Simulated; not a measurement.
Cd4Te3Se (R3m) from a database structure at its r2SCAN geometry, run in a plane-wave code at 3 levels of theory. Calculated for a static, non-magnetic cell.

The r2SCAN input:
```yaml
crystal:
  lattice:
    - [2.2824717703, 1.317785691, 14.893888475]
    - [-2.2824717703, 1.317785691, 14.893888475]
    - [0.0, -2.6355713821, 14.893888475]
  atoms:
    - { symbol: Cd, position: [0.9963352554, 0.9963352554, 0.9963352554] }
    - { symbol: Cd, position: [0.2537494188, 0.2537494188, 0.2537494188] }
    - { symbol: Cd, position: [0.5011331989, 0.5011331989, 0.5011331989] }
    - { symbol: Cd, position: [0.7486951653, 0.7486951653, 0.7486951653] }
    - { symbol: Te, position: [0.1901471332, 0.1901471332, 0.1901471332] }
    - { symbol: Te, position: [0.4377654786, 0.4377654786, 0.4377654786] }
    - { symbol: Te, position: [0.6853343806, 0.6853343806, 0.6853343806] }
    - { symbol: Se, position: [0.9368399692, 0.9368399692, 0.9368399692] }
kpoints:
  mp_grid: { grid: [6, 6, 6] }
  band_path:
    path:
      - [0.0, 0.0, 0.0]
      - [-0.5, -0.5, -0.5]
      - [-0.5, -0.1718856045, -0.8281143955]
      - [-0.1718856045, 0.1718856045, -0.5]
      - [0.0, 0.0, -0.5]
      - [0.0, 0.3359428022, -0.3359428022]
      - [-0.3359428022, 0.0, -0.6640571978]
      - [-0.5, 0.0, -0.5]
    npoints: 1
hamiltonian:
  xc: r2scan
scf:
  occupations: { method: fixed }
  n_extra_bands: 6
output:
  forces: true
  stress: true
  eigenvalues: true
```

Main results, then, where recorded, the levels near the gap in eV from the Fermi energy (columns number the bands from 0), one row a point of the path (Γ, T, H₂, H₀, L, S₀, S₂, F):
```
Crystal: 8 atoms, lattice volume = 268.788 Å³
Symmetry: 6 space group operations
Space group: R3m (ITA 160)
```
```
Basis set: ecut = 500 eV, 6781 PW (Γ), FFT grids on a1−a3, a2−a3, a3
k-points: 32 of 216 (time reversal used)
SCF converged after 8 iterations
Free energy (F): -59540.139065 eV
Fermi energy:    6.880942 eV
--- Forces (eV/Å), atoms counted from 1 ---
  atom   1  Cd      0.00000      0.00000    -0.00074
  atom   2  Cd      0.00000      0.00000      0.00032
  atom   3  Cd      0.00000      0.00000    -0.00040
  atom   4  Cd      0.00000      0.00000    -0.00054
  atom   5  Te      0.00000      0.00000      0.00235
  atom   6  Te      0.00000      0.00000      0.00036
  atom   7  Te      0.00000      0.00000    -0.00017
  atom   8  Se      0.00000      0.00000    -0.00116
--- Stress (GPa, compression-positive) ---
       -0.006639       0.000000       0.000000
        0.000000      -0.006639       0.000000
        0.000000       0.000000      -0.008877
  P = ⅓ Tr σ = -0.0074 GPa (-0.074 kbar)
```
```tsv
band_68	band_69	band_70	band_71	band_72	band_73	band_74
-0.315	-0.180	0.000	0.000	0.793	2.107	2.491
-0.223	-0.223	-0.049	-0.049	1.353	2.060	2.410
-1.685	-1.525	-1.446	-1.365	3.482	3.556	3.821
-1.685	-1.525	-1.446	-1.365	3.482	3.556	3.821
-1.438	-1.358	-1.068	-0.883	2.709	2.868	3.131
-1.698	-1.522	-1.455	-1.349	3.433	3.668	3.724
-1.698	-1.522	-1.455	-1.349	3.433	3.668	3.724
-1.491	-1.265	-0.861	-0.783	2.180	2.911	3.097
```

r2SCAN gives a direct gap of 0.79 eV at Γ.

HSE06. Against the first input these blocks differ (the band path and keys that only write files left aside):
```yaml
kpoints:
  mp_grid: { grid: [4, 4, 4] }
hamiltonian:
  xc: hse06
```

```
Basis set: ecut = 420 eV, 5329 PW (Γ), FFT grids on a1−a3, a2−a3, a3
k-points: 13 of 64 (time reversal used)
Exchange kernel: α = 0.2500, screened, ω = 0.2079 Å⁻¹, Wigner–Seitz truncation, v(0) = 1043.1920 eV·Å³, q-mesh 4×4×4
hybrid outer 1: dexx = +4.171e-2 eV, tail = 3.06e-4 eV
hybrid outer 2: dexx = +2.055e-6 eV, tail = 1.17e-7 eV, Δε = 3.33e-3 eV, ΔF = 6.89e-3 eV/Å
hybrid outer 3: dexx = +1.712e-9 eV, tail = 1.16e-9 eV, Δε = 1.98e-4 eV, ΔF = 2.98e-4 eV/Å
hybrid SCF converged: 3 outer / 16 inner (+6 warm-up)
Free energy (F): -59460.860313 eV
Fermi energy:    6.652239 eV
--- Forces (eV/Å), atoms counted from 1 ---
  atom   1  Cd      0.00000      0.00000    -0.00384
  atom   2  Cd      0.00000      0.00000    -0.03336
  atom   3  Cd      0.00000      0.00000    -0.00579
  atom   4  Cd      0.00000      0.00000    -0.00524
  atom   5  Te      0.00000      0.00000      0.00656
  atom   6  Te      0.00000      0.00000      0.00520
  atom   7  Te      0.00000      0.00000      0.01393
  atom   8  Se      0.00000      0.00000      0.02255
--- Stress (GPa, compression-positive) ---
        0.287308       0.000000       0.000000
        0.000000       0.287308       0.000000
        0.000000       0.000000       0.054050
  P = ⅓ Tr σ = 0.2096 GPa (2.096 kbar)
```
```tsv
band_68	band_69	band_70	band_71	band_72	band_73	band_74
-0.333	-0.177	0.000	0.000	1.171	2.528	2.906
-0.236	-0.236	-0.052	-0.052	1.745	2.446	2.823
-1.796	-1.585	-1.509	-1.425	3.944	4.016	4.318
-1.796	-1.585	-1.509	-1.425	3.944	4.016	4.318
-1.507	-1.404	-1.126	-0.928	3.161	3.308	3.565
-1.808	-1.585	-1.516	-1.408	3.890	4.143	4.204
-1.808	-1.585	-1.516	-1.408	3.890	4.143	4.204
-1.568	-1.330	-0.899	-0.825	2.600	3.322	3.574
```

The HSE06 gap is direct at Γ: 1.17 eV. The mean stress, +0.2 GPa, is small, and the program warns that its thresholds are loose for a hybrid's stress.

**Question.** Another run on the same cell gave
```
Basis set: ecut = 420 eV, 5329 PW (Γ), FFT grids on a1−a3, a2−a3, a3
k-points: 13 of 64 (time reversal used)
hybrid outer 1: dexx = +6.163e-2 eV, tail = 3.76e-4 eV
hybrid outer 2: dexx = +6.701e-6 eV, tail = 1.85e-7 eV, Δε = 3.24e-3 eV, ΔF = 1.70e-2 eV/Å
hybrid outer 3: dexx = +2.577e-9 eV, tail = 8.50e-10 eV, Δε = 1.94e-4 eV, ΔF = 4.31e-4 eV/Å
hybrid SCF converged: 3 outer / 16 inner (+6 warm-up)
Free energy (F): -59455.630356 eV
Fermi energy:    6.311890 eV
--- Forces (eV/Å), atoms counted from 1 ---
  atom   1  Cd      0.00000      0.00000    -0.00266
  atom   2  Cd      0.00000      0.00000    -0.03523
  atom   3  Cd      0.00000      0.00000    -0.00534
  atom   4  Cd      0.00000      0.00000    -0.00372
  atom   5  Te      0.00000      0.00000      0.00728
  atom   6  Te      0.00000      0.00000      0.00429
  atom   7  Te      0.00000      0.00000      0.01168
  atom   8  Se      0.00000      0.00000      0.02370
--- Stress (GPa, compression-positive) ---
        0.164255       0.000000       0.000000
        0.000000       0.164255       0.000000
        0.000000       0.000000      -0.060288
  P = ⅓ Tr σ = 0.0894 GPa (0.894 kbar)
```
```tsv
band_68	band_69	band_70	band_71	band_72	band_73	band_74
-0.343	-0.151	0.000	0.000	1.776	3.187	3.569
-0.243	-0.243	-0.053	-0.053	2.381	3.091	3.484
-1.834	-1.615	-1.537	-1.453	4.616	4.690	5.006
-1.834	-1.615	-1.537	-1.453	4.616	4.690	5.006
-1.536	-1.429	-1.152	-0.950	3.829	3.977	4.231
-1.845	-1.615	-1.544	-1.436	4.560	4.822	4.885
-1.845	-1.615	-1.544	-1.436	4.560	4.822	4.885
-1.603	-1.362	-0.909	-0.843	3.252	3.976	4.249
```
Which level of theory gave it?

**Answer.** It is PBE0, judged by the exchange loop and the size of the gap (a near hybrid could fit too), on 4×4×4; the blocks that differ from the first input, but for the band path:
```yaml
kpoints:
  mp_grid: { grid: [4, 4, 4] }
hamiltonian:
  xc: pbe0
```
The PBE0 gap is direct at Γ: 1.78 eV. The mean stress, +0.1 GPa, is small, and the program warns that its thresholds are loose for a hybrid's stress.

Small level splittings and stresses of the hybrids carry the error of their coarser meshes.

Totals of different functionals can't be compared.

Spin-orbit coupling is left out, which matters wherever the heavy atoms make up the band edges.

Wall times with 8 atoms in the input: PBE band structure, 37 s; r2SCAN single point, 41 s; PBE relaxation, 76 s; r2SCAN relaxation, 2.3 min; HSE06 single point, 8.4 min; PBE0 single point, 8.4 min. They ran on 4 threads of Arm Neoverse V2. Launch command: `dft run input.yaml --threads 4 --pin off --max-ram 5529MiB --backend cpu --events-out ev --progress --plain --runs-dir out`. Each time covers all that its run computed. The hosts were shared, and the program was a development build.
